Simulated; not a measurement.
**NiB2Mo2 (Immm)**

Computed with DFT PBE, scalar-relativistic, plane waves, PAW.

Settings: cutoff 420 eV, Γ-centred mesh 14×14×14 on the computed 5-atom cell, Gaussian smearing of 0.10 eV; no spin polarisation.

The structure is relaxed at this level of theory with its symmetry kept. Whether it is the stable form of this composition wasn't checked.

```
Ni B Mo
1.0
    -1.59471    2.28360    3.55647
     1.59471   -2.28360    3.55647
     1.59471    2.28360   -3.55647
Ni B Mo
1 2 2
Direct
  0.00000 0.00000 0.00000
  0.70155 0.50000 0.20155
  0.29845 0.50000 0.79845
  0.30079 0.80079 0.50000
  0.69921 0.19921 0.50000
```

- Space group: Immm (No. 71)
- Volume per atom: 10.36 Å³
- Formation energy from the elements' standard states (uncorrected): -0.491 eV/atom
- Kohn–Sham band gap: none (metal)
- Density of states at the Fermi level: 1.86 states/eV per cell
- Löwdin character within 0.5 eV of the Fermi level: Mo 4d 64 %, Ni 3d 24 %, B 2p 9 %
- Bulk modulus: 295 GPa
- Its pressure derivative: 4.5
- Bader charges (e): Ni (1 in the cell) -0.26, B (2 in the cell) -0.65, Mo (2 in the cell) 0.78

Spin polarisation was left out, and a magnetic state may lie lower.

A ferromagnetic start lost its moments in a first run, so spin was left out; other magnetic orders weren't tried.

Cost: 9 of the runs behind this needed 0.82 s to 4.7 min of wall time each (median 3.2 min), on 1 to 8 threads (processor not recorded). For example: PBE single point, 2.6 min on one thread; PBE fixed-volume relaxation (4 runs), 3.2 to 4.1 min each on one thread; PBE cell relaxation, 4.7 min on one thread. This isn't a like-for-like benchmark. The program was a development build.
